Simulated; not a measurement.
All-electron card of MnBr₂

```
Mn Br
1.0
     3.82000    0.00000    0.00000
    -1.91000    3.30822    0.00000
     0.00000    0.00000    6.19000
Mn Br
1 2
Direct
  0.00000 0.00000 0.00000
  0.33333 0.66667 0.25000
  0.66667 0.33333 0.75000
```

Atoms are numbered in the order listed.

Conventional cell: a = 3.820 Å, b = 3.820 Å, c = 6.190 Å, α = 90.00°, β = 90.00°, γ = 120.00°. Mn (atom 1) is surrounded by 6 Br at 2.69 Å. Br (atom 2) has 3 Mn at 2.69 Å as nearest neighbours.

The cell is COD entry 9009109, as deposited and not checked against the literature; nothing was relaxed. Its inner coordinates are ideal values, not refined ones.

The magnetic state is the one reached from the start moments; no search over orders was made, so it needn't be the ground state.

Levels of theory: DFT, PBE, all-electron LAPW, scalar-relativistic; DFT, PBE, PAW with the program's default frozen-core files, scalar-relativistic; DFT, PBE, all-electron PAW with datasets made for the crystal, scalar-relativistic.

For LAPW: a Γ-centred 10×10×6 k mesh, Fermi–Dirac smearing of 0.05 eV, basis error target 1 meV/atom, spin-polarised from start moments Mn1 4 μB. PAW takes a cutoff of 420 eV at this cell. The crystal-made all-electron datasets (AE datasets) take a cutoff of 220 eV at this cell. The runs share mesh, smearing and spin set-up. Values come from LAPW unless marked.

```
Band gap                                                                                                               : 1.43 eV, indirect from A (0, 0, 0.5) to M (0.5, 0, 0)
Löwdin charges (with 0.16 e of the cell spilling out of the atomic basis, so their sizes and signs hang on that basis) : Mn1 1.07, Br2 -0.45 e
Stress xx, yy, zz (compression positive)                                                                               : 1.33, 1.33, 0.93 GPa
Largest force                                                                                                          : 0.0086 Ry/bohr on Br2
Pressure at this cell                                                                                                  : 1.20 GPa
Moment of the cell                                                                                                     : 5.00 μB
Contact hyperfine fields (crystal-made datasets)                                                                       : Mn1 -23.2, Br2 17.6 T, core polarisation included, positive along the moment of the spin-up electrons
Volume per atom                                                                                                        : 26.08 Å³
```

(1) Give the computed value. Smallest direct gap on the path.

(2) Predict this quantity. Bader charges (from the PAW run).

(3) Give the computed value. Moments in the spheres.

## Answers

(1) 1.51 eV.

(2) Mn1 +1.22, Br2 -0.61 e.

(3) Mn1 4.56, Br2 0.12 μB.

Timing: 3 timed runs behind this (inputs of 3 atoms) took 44 s to 2.1 min of wall time each, on one thread (processor not recorded). The program was a development build.
